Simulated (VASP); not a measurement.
Runs of VASP 6.6.1 on HfB. It takes space group Fm-3m (No. 225, cubic). Conventional cell: a = 4.834 Å, b = 4.834 Å, c = 4.834 Å, α = 90.00°, β = 90.00°, γ = 90.00°. Hf (site symmetry m-3m) has 6 B at 2.42 Å as nearest neighbours. B (site symmetry m-3m) is surrounded by 6 Hf at 2.42 Å. 

| cell | further INCAR settings | gap on the mesh (eV) | pressure (GPa) | largest force (eV/Å) |
| --- | --- | --- | --- | --- |
| mode 4 frozen in at -0.039 Å and mode 6 at +0.000 Å (largest displacements) | ALGO = Fast; EDIFF = 1e-06; NBANDS = 14 | none | (a) | 0.32 |
| mode 4 frozen in at -0.079 Å and mode 6 at +0.000 Å (largest displacements) | ALGO = Fast; EDIFF = 1e-06; NBANDS = 14 | none | 0.5 | (b) |
| mode 4 frozen in at -0.079 Å and mode 6 at -0.039 Å (largest displacements) | ALGO = Fast; EDIFF = 1e-06; NBANDS = 14 | none | 0.6 | 0.74 |
| as given | ALGO = Fast; EDIFF = 1e-07; NBANDS = 14 | none | 0.1 | - |

Alike in all rows: task single point; level PBE; potentials or basis VASP PAW PBE potentials, release 64 (Hf_pv, B); no spin polarisation; k mesh 16 × 16 × 16; cutoff (eV) 520; smearing gaussian 0.15 eV.

Task: Estimate the missing entries.

Result: (a) 0.2; (b) 0.67.

A k mesh can miss the band edges, and the runs leave out spin-orbit coupling on Hf.

A gap of «none» marks a metal or a gap under the smearing width.

Not every run made on this cell is shown here.

Cost: 4 timed runs behind this (PBE single point; inputs of 2 atoms) took 56 s to 5.3 min of wall time each, on one MPI rank of Intel Xeon Platinum 8488C (Sapphire Rapids). Launch command: `mpirun -np 1 vasp_std > vasp.out`. The hosts were shared with other jobs, which can slow a run.
